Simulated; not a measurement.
## Settings and field gradients in LiH₆NO₆

Cell: a COD entry whose atoms were relaxed with PBE, the cell held.

```cif
data_LiH6NO6
_symmetry_space_group_name_H-M 'Cmcm'
_symmetry_Int_Tables_number 63
_cell_length_a 6.8018
_cell_length_b 12.7132
_cell_length_c 5.9990
_cell_angle_alpha 90.000
_cell_angle_beta 90.000
_cell_angle_gamma 90.000
loop_
_atom_site_label
_atom_site_type_symbol
_atom_site_symmetry_multiplicity
_atom_site_Wyckoff_symbol
_atom_site_fract_x
_atom_site_fract_y
_atom_site_fract_z
Li Li 4 a 0.0000 0.0000 0.5000
H3 H 8 g 0.7113 0.9185 0.7500
H7 H 8 g 0.6932 0.0407 0.7500
H11 H 8 f 0.5000 0.1858 0.6200
N N 4 c 0.5000 0.7236 0.7500
O17 O 8 g 0.7906 0.9828 0.7500
O21 O 8 f 0.5000 0.6760 0.5667
O25 O 4 c 0.5000 0.1388 0.7500
O27 O 4 c 0.5000 0.8242 0.7500
```

One atom of each set is listed; the run and its k-mesh use a cell of 28 atoms with edges of 7.21, 7.21, 6.00 Å.

Reference run. Computed with an electronic-structure code: DFT, PBE, plane waves and PAW, scalar-relativistic, 420 eV cutoff, Γ-centred 4×4×4 k-points, Fermi–Dirac smearing 0.02 eV.

It gives V_zz (10²¹ V/m²) O27 21.9 (η 0.75), H3 3.75 (η 0.12), N -1.12 (η 0.17), among others. Each of these runs changes the input as listed (caps on SCF iterations aside):

A. scf.algorithm: not typed → density_mixing; hamiltonian.dispersion: not typed → d3bjatm
B. basis.xc_grid: not typed → 2
C. hamiltonian.xc: pbe → r2scan; scf.lower_state_search: not typed → light

Question: Which of these changes matter for the gradients?

Answer: 

| run | O27 V_zz (η) | H3 V_zz (η) | N V_zz (η) | largest change of a gradient tensor, all atoms | note |
| --- | --- | --- | --- | --- | --- |
| A | 21.9 (0.75) | 3.75 (0.12) | -1.12 (0.17) | 0.00 | converged |
| B | 21.9 (0.75) | 3.75 (0.12) | -1.12 (0.17) | 0.00 | converged |
| C | 22.8 (0.75) | 3.66 (0.13) | -0.37 (0.63) | 0.88 | converged; another functional; cutoff taken 500 eV |

Run C moves them most, on O21 (V_zz from 20.7 to 21.5); against its own size the tensor moves most on N among sites above 0.3 (by 0.75, V_zz from -1.12 to -0.37).

In run C the shift comes from hamiltonian.xc: the other keys steer the path to self-consistency or leave the density as it is.

On the reference run: With these PAW files V_zz is typically within 2 to 3 % of all-electron values, but misses above 10 % occur on Li. The lattice is static: at room temperature water may turn and average the couplings of its hydrogen. The entry's hydrogen positions were far off; the other atoms hardly move on relaxation.

Timing: 4 timed runs behind this (inputs of 28 atoms) took 44 s to 3.9 min of wall time each, on one thread of Arm Neoverse V1. Launch command: `dft run input.yaml --threads 1 --pin off --max-ram 3072MiB --backend cpu --events-out ev --progress --plain --runs-dir out`. The hosts were shared, so the times are rough. The program was a development build.
